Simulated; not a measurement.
**Trial inputs on PtRh**

All trials start from this input:

```yaml
crystal:
  lattice:
    - [1.370260657, 0.7911203592, 4.4762400203]
    - [-1.370260657, 0.7911203592, 4.4762400203]
    - [0.0, -1.5822407183, 4.4762400203]
  atoms:
    - { symbol: Rh, position: [0.5, 0.5, 0.5] }
    - { symbol: Pt, position: [0.0, 0.0, 0.0] }
basis:
  ecutwfc: 420
kpoints:
  mp_grid: { grid: [6, 6, 6] }
hamiltonian:
  xc: pbe
scf:
  occupations: { method: gaussian, width: 0.1 }
output:
  forces: true
  stress: true
  eigenvalues: true
```

Command:

```bash
dft run input.yaml --threads 1 --pin off --max-ram 1331MiB --backend cpu --events-out ev --progress --plain --runs-dir out
```

The run converges in 8 SCF iterations on 32 irreducible k-points: pressure 4.77 GPa, no gap.

Settings here are deliberately varied, not converged. Each trial's input is given as a difference from the reference's; energies are extrapolated to zero smearing where there is one, and pressure is positive in compression. Charged cells sit in a uniform background, and their pressures hang on that convention.

Trial 1:

```diff
 crystal:
   lattice:
-    - [1.370260657, 0.7911203592, 4.4762400203]
-    - [-1.370260657, 0.7911203592, 4.4762400203]
-    - [0.0, -1.5822407183, 4.4762400203]
+    - [1.3150853611, 0.7592648872, 4.2959984972]
+    - [-1.3150853611, 0.7592648872, 4.2959984972]
+    - [0.0, -1.5185297744, 4.2959984972]
   atoms:
-    - { symbol: Rh, position: [0.5, 0.5, 0.5] }
-    - { symbol: Pt, position: [0.0, 0.0, 0.0] }
+    - { symbol: Rh, position: [0.5, 0.5, 0.5], spin: 2.0 }
+    - { symbol: Pt, position: [0.0, 0.0, 0.0], spin: 2.0 }
 kpoints:
+  band_path: { path: [VBM, CBM], npoints: 5 }
 scf:
+  lower_state_search: "off"
+  max_iter: 97
 output:
+  populations: true
+magnetization:
+  spin_polarized: false
```

The program refuses the input:

```text
Error: inconsistent input (magnetization.spin_polarized): false but per-atom `spin:`, `per_species`, `initial_magnetization`, `magnetic_field`, or `spin_locking` is set
```

Next try, with these keys changed back:

```diff
 crystal:
   atoms:
-    - { symbol: Rh, position: [0.5, 0.5, 0.5], spin: 2.0 }
-    - { symbol: Pt, position: [0.0, 0.0, 0.0], spin: 2.0 }
+    - { symbol: Rh, position: [0.5, 0.5, 0.5] }
+    - { symbol: Pt, position: [0.0, 0.0, 0.0] }
 scf:
-  lower_state_search: "off"
 output:
-  populations: true
-magnetization:
-  spin_polarized: false
```

The run converges in 6 SCF iterations on 32 irreducible k-points: energy 265 meV per atom above the reference, pressure 51.56 GPa, no gap.

Trial 2:

```diff
 hamiltonian:
-  xc: pbe
+  xc: blyp
+  dispersion: d4
```

The run converges in 7 SCF iterations on 32 irreducible k-points: pressure 2.59 GPa, no gap.

Trial 3:

```diff
+total_charge: 1
 hamiltonian:
-  xc: pbe
+  xc: blyp
```

The run converges in 8 SCF iterations on 32 irreducible k-points: pressure 16.25 GPa (with the neutralising background of the charged cell), no gap.

Trial 4:

```diff
 basis:
-  ecutwfc: 420
+  ecutwfc: "26 Ry"
```

The run converges in 8 SCF iterations on 32 irreducible k-points: energy 6.91 meV per atom above the reference, pressure 4.73 GPa, no gap. It warns that the cutoff lies under the recommended one, 420 eV for these potentials.

Trial 5 (origin moved):

```diff
 crystal:
   atoms:
-    - { symbol: Rh, position: [0.5, 0.5, 0.5] }
-    - { symbol: Pt, position: [0.0, 0.0, 0.0] }
+    - { symbol: Rh, position: [1.025, 1.051, 0.856] }
+    - { symbol: Pt, position: [0.525, 0.551, 0.356] }
 kpoints:
-  mp_grid: { grid: [6, 6, 6] }
+  mp_grid: { kspacing: 0.63 }
 scf:
-  occupations: { method: gaussian, width: 0.1 }
+  occupations: { method: methfessel_paxton }
+  mixing: { ndim: 6 }
+  algorithm: density_mixing
+  max_iter: 87
 output:
-  eigenvalues: true
+  eigenvalues: false
```

The run converges in 8 SCF iterations on 19 irreducible k-points: energy 128 meV per atom above the reference, pressure 7.82 GPa.

Trial 6:

```diff
 scf:
-  occupations: { method: gaussian, width: 0.1 }
+  occupations: { method: fermi_dirac, width: 0.023 }
```

The run converges in 8 SCF iterations on 32 irreducible k-points: energy 0.06 meV per atom above the reference, pressure 4.76 GPa, no gap.

Trial 7 (atoms moved):

```diff
 crystal:
   atoms:
-    - { symbol: Rh, position: [0.5, 0.5, 0.5] }
-    - { symbol: Pt, position: [0.0, 0.0, 0.0] }
+    - { symbol: Rh, position: [0.5320980166, 0.5307470655, 0.4598268971] }
+    - { symbol: Pt, position: [-0.0398664867, -0.0231926419, -0.0438018854] }
 basis:
-  ecutwfc: 420
+  ecutwfc: 260
 kpoints:
-  mp_grid: { grid: [6, 6, 6] }
+  mp_grid: { grid: [3, 3, 3] }
+magnetization:
+  spin_polarized: true
+  initial_magnetization: 2.0
+  spin_locking: { lock_magnetization: hard }
```

The run converges in 10 SCF iterations on 14 irreducible k-points: energy 2.59 eV per atom above the reference, pressure 75.45 GPa, largest force 10.915 eV/Å, no gap, cell moment 2.00 μB. It warns that the cutoff lies under the recommended one, 420 eV for these potentials; that the SCF threshold is loose for the stress.

Trial 8:

```diff
 hamiltonian:
+  dispersion: vdw-df
 scf:
+  max_iter: 70
```

The program refuses the input:

```text
Error: YAML parse error: error: line 15 column 15: hamiltonian.dispersion: `vdw-df` is not `none`, `rvv10`, `d3bj`, `d3bjatm`, `d4` or a map `{method: …, s8: …, a1: …, a2_bohr: …}` (numbers without units, a2 in bohr) or `{method: …, functional: …}`
```

Trial 9:

```diff
 crystal:
   atoms:
-    - { symbol: Rh, position: [0.5, 0.5, 0.5] }
-    - { symbol: Pt, position: [0.0, 0.0, 0.0] }
+    - { symbol: Rh, position: [0.4916882219, 0.5045490018, 0.4958037174] }
+    - { symbol: Pt, position: [-0.0031880771, 0.0064236114, -0.0023838823] }
+total_charge: 12
 kpoints:
-  mp_grid: { grid: [6, 6, 6] }
+  mp_grid: { kspacing: 0.99 }
 hamiltonian:
-  xc: pbe
+  xc: pbe+u
 scf:
-  occupations: { method: gaussian, width: 0.1 }
+  occupations: { method: fermi_dirac, width: "600 K" }
+  n_extra_bands: 30
+  mixing: { globalisation: backtrack }
+  max_iter: 53
```

The program refuses the input:

```text
Error: YAML parse error: error: line 15 column 7: hamiltonian.xc: unknown variant `pbe+u`, expected one of `lda`, `lda-pw`, `pw92`, `pbe`, `pbesol`, `rpbe`, `revpbe`, `blyp`, `pbe0`, `revpbe0`, `b3lyp`, `b3lyp5`, `hse06`, `wpbeh`, `hiss`, `lc_wpbe`, `cam_b3lyp`, `hf`, `r2scan` …
```

Next try, with these keys changed back:

```diff
 hamiltonian:
-  xc: pbe+u
+  xc: pbe
```

The run converges in 39 SCF iterations on 14 irreducible k-points: pressure 25.13 GPa (with the neutralising background of the charged cell), largest force 2.989 eV/Å, no gap.

Trial 10:

```diff
 basis:
-  ecutwfc: 420
+  ecutwfc: 270
 scf:
+  algorithm: density_mixing
+  max_iter: 63
```

The run converges in 7 SCF iterations on 32 irreducible k-points: energy 645 meV per atom above the reference, pressure 9.36 GPa, no gap. It warns that the cutoff lies under the recommended one, 420 eV for these potentials.

Wall times with 2 atoms in the input, where recorded: BLYP+D4 single point, 2.8 s; PBE single point (8 runs), 1.6 to 15 s each; BLYP single point, 3.4 s. They ran on one thread of Intel Xeon Platinum 8259CL (Skylake/Cascade Lake), where recorded. This isn't a like-for-like benchmark. Some hosts were shared with other jobs. The program was a development build.
